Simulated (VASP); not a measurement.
# TiNCl (Pmmn) in VASP: settings compared, part 2 of 2

VASP 6.6.1. The steps go on from the part before.

### Step 3. Band structure, PBE0

File POSCAR:

```
TiNCl                                   
1.0
    3.2568974915      0.0000000000      0.0000000000
    0.0000000000      3.9388960814      0.0000000000
    0.0000000000      0.0000000000      7.7886427476
  Ti              N               Cl            
     2     2     2
Direct
     0.0000000000000000    0.5000000000000000    0.0988375001301287
     0.5000000000000000    0.0000000000000000    0.9011624998698714
     0.5000000000000000    0.5000000000000000    0.9502818313614549
     0.0000000000000000    0.0000000000000000    0.0497181686385451
     0.5000000000000000    0.5000000000000000    0.3339374536419112
     0.0000000000000000    0.0000000000000000    0.6660625463580888
```

File INCAR.step1:

```
SYSTEM = TiNCl
  PREC = Accurate
  ENCUT = 520
  EDIFF = 1E-5
  ISMEAR = 0
  SIGMA = 0.03
  LREAL = .FALSE.
  LASPH = .TRUE.
  NELM = 80
  ALGO = Normal
  ISIF = 2
  LWAVE = .TRUE.
  LCHARG = .FALSE.
  LMAXMIX = 4
  KPAR = 4
  GGA = PE
```

File INCAR.step2:

```
SYSTEM = TiNCl
  PREC = Accurate
  ENCUT = 520
  EDIFF = 1E-6
  ISMEAR = 0
  SIGMA = 0.03
  LREAL = .FALSE.
  LASPH = .TRUE.
  NELM = 80
  ALGO = Normal
  ISIF = 2
  LWAVE = .FALSE.
  LCHARG = .FALSE.
  LMAXMIX = 4
  GGA = PE
  LHFCALC = .TRUE.
  AEXX = 0.25
  PRECFOCK = Fast
  HFRCUT = -1
  KPAR = 4
  ISTART = 1
```

File KPOINTS:

```
Automatic mesh
0
G
  6 4 2
  0 0 0
```

File KPOINTS_OPT:

```
explicit points
8
Reciprocal
 0.0000000000  0.0000000000  0.0000000000 1
 0.5000000000  0.5000000000  0.5000000000 1
 0.5000000000  0.5000000000  0.0000000000 1
 0.0000000000  0.5000000000  0.5000000000 1
 0.5000000000  0.0000000000  0.5000000000 1
 0.5000000000  0.0000000000  0.0000000000 1
 0.0000000000  0.5000000000  0.0000000000 1
 0.0000000000  0.0000000000  0.5000000000 1
```

Potentials or basis: VASP PAW PBE potentials, release 64 (Ti_sv, N, Cl).

On the command line:

```sh
cat potpaw_PBE.64/Ti_sv/POTCAR potpaw_PBE.64/N/POTCAR potpaw_PBE.64/Cl/POTCAR > POTCAR
cp INCAR.step1 INCAR
mpirun -np 4 vasp_std > vasp.out
cp INCAR.step2 INCAR
mpirun -np 4 vasp_std > vasp.out
```

OUTCAR:

```text
SYSTEM = TiNCl
   PREC = Accurate
   ENCUT = 520
   EDIFF = 1E-6
   ISMEAR = 0
   LREAL = .FALSE.
   LASPH = .TRUE.
   NELM = 80
   ISIF = 2
   GGA = PE
   LHFCALC = .TRUE.
   AEXX = 0.25
   PRECFOCK = Fast
   ISTART = 1

 ion  position               nearest neighbor table
   1  0.000  0.500  0.099-   3 2.00   3 2.00   4 2.01   4 2.01   5 2.45   5 2.45
   2  0.500  0.000  0.901-   4 2.00   4 2.00   3 2.01   3 2.01   6 2.45   6 2.45
   3  0.500  0.500  0.950-   1 2.00   1 2.00   2 2.01   2 2.01
   4  0.000  0.000  0.050-   2 2.00   2 2.00   1 2.01   1 2.01
   5  0.500  0.500  0.334-   1 2.45   1 2.45
   6  0.000  0.000  0.666-   2 2.45   2 2.45

  LATTYP: Found a simple orthorhombic cell.
 ALAT       =     3.2568974915
 B/A-ratio  =     1.2094013065
 C/A-ratio  =     2.3914301165

  Lattice vectors:

 A1 = (   3.2568974915,   0.0000000000,   0.0000000000)
 A2 = (   0.0000000000,   3.9388960814,   0.0000000000)
 A3 = (   0.0000000000,   0.0000000000,   7.7886427476)

Analysis of symmetry for initial positions (statically):
[... 191 lines left out ...]
 E-fermi :   3.1023     XC(G=0):  -7.6665

 val. band max:        2.8993350148   @ k =   0.0000   0.0000   0.5000
 cond. band min:       5.1615340064   @ k =   0.0000   0.0000   0.5000
 fundamental gap:      2.2621989915
 Fermi energy:         3.1022740683

 k-point     1 :       0.0000    0.0000    0.0000
  band No.  band energies     occupation
      1     -59.2197      2.00000
      2     -59.1462      2.00000
      3     -33.9077      2.00000
      4     -33.8910      2.00000
      5     -33.7593      2.00000
      6     -33.7458      2.00000
[... 733 lines left out ...]
     27       6.9307      0.00000
     28       6.9307      0.00000

------------------------ aborting loop because EDIFF is reached ----------------------------------------

  FORCE on cell =-STRESS in cart. coord.  units (eV):
  Direction    XX          YY          ZZ          XY          YZ          ZX
  --------------------------------------------------------------------------------------
  -------------------------------------------------------------------------------------
  Total       -1.2165723     -0.9911739     -0.5620737      0.0000000      0.0000000      0.0000000
  in kB      -19.5077912    -15.8935187     -9.0128764      0.0000000      0.0000000      0.0000000
  external PRESSURE =     -14.8047287 kB  Pullay stress =       0.0000000 kB

 VOLUME and BASIS-vectors are now :
 -----------------------------------------------------------------------------
  energy-cutoff  :      520.00
  volume of cell :       99.92
      direct lattice vectors                 reciprocal lattice vectors
     3.256897492  0.000000000  0.000000000     0.307040674  0.000000000  0.000000000
     0.000000000  3.938896081  0.000000000     0.000000000  0.253878239  0.000000000
     0.000000000  0.000000000  7.788642748     0.000000000  0.000000000  0.128392075

 POSITION                                       TOTAL-FORCE (eV/Angst)
 -----------------------------------------------------------------------------------
      0.00000      1.96945      0.76981         0.000000      0.000000     -0.187961
      1.62845      0.00000      7.01883         0.000000      0.000000      0.187961
      1.62845      1.96945      7.40141         0.000000      0.000000      0.236068
      0.00000      0.00000      0.38724         0.000000      0.000000     -0.236068
      1.62845      1.96945      2.60092         0.000000      0.000000     -0.224292
      0.00000      0.00000      5.18772         0.000000      0.000000      0.224292
 -----------------------------------------------------------------------------------
    total drift:                                0.000001     -0.000001      0.000011

  FREE ENERGIE OF THE ION-ELECTRON SYSTEM (eV)
  ---------------------------------------------------
  free  energy   TOTEN  =       -58.9561574818 eV

  energy  without entropy=      -58.9561574818  energy(sigma->0) =      -58.95615748
```

OUTCAR.step1:

```text
SYSTEM = TiNCl
   PREC = Accurate
   ENCUT = 520
   EDIFF = 1E-5
   ISMEAR = 0
   LREAL = .FALSE.
[... 983 lines left out ...]
      0.00000      0.00000      0.38724         0.000000      0.000000      0.057943
      1.62845      1.96945      2.60092         0.000000      0.000000      0.007172
      0.00000      0.00000      5.18772         0.000000      0.000000     -0.007172
 -----------------------------------------------------------------------------------
    total drift:                                0.000000      0.000000      0.000000

  FREE ENERGIE OF THE ION-ELECTRON SYSTEM (eV)
  ---------------------------------------------------
  free  energy   TOTEN  =       -45.3175470284 eV

  energy  without entropy=      -45.3175470284  energy(sigma->0) =      -45.31754703
```

Run time: 18 min. Hardware: 4 MPI ranks of AMD EPYC 9R45 (Zen 5), shared host; peak memory 0.35 GiB.

Results:

```
Free energy             : -58.9562 eV
Pressure                : -1.5 GPa
Largest force           : 0.236 eV/Å
Band gap on the k mesh  : 2.26 eV, direct
Band gap along the path : 2.26 eV, direct
```

Forces in eV/Å, atoms in the order of the input:
```
Ti   0.000  0.000 -0.188
Ti   0.000  0.000  0.188
N    0.000  0.000  0.236
N    0.000  0.000 -0.236
Cl   0.000  0.000 -0.224
Cl   0.000  0.000  0.224
```

Caveat: the PAW data sets were made with another functional, which shifts forces and pressure a little.
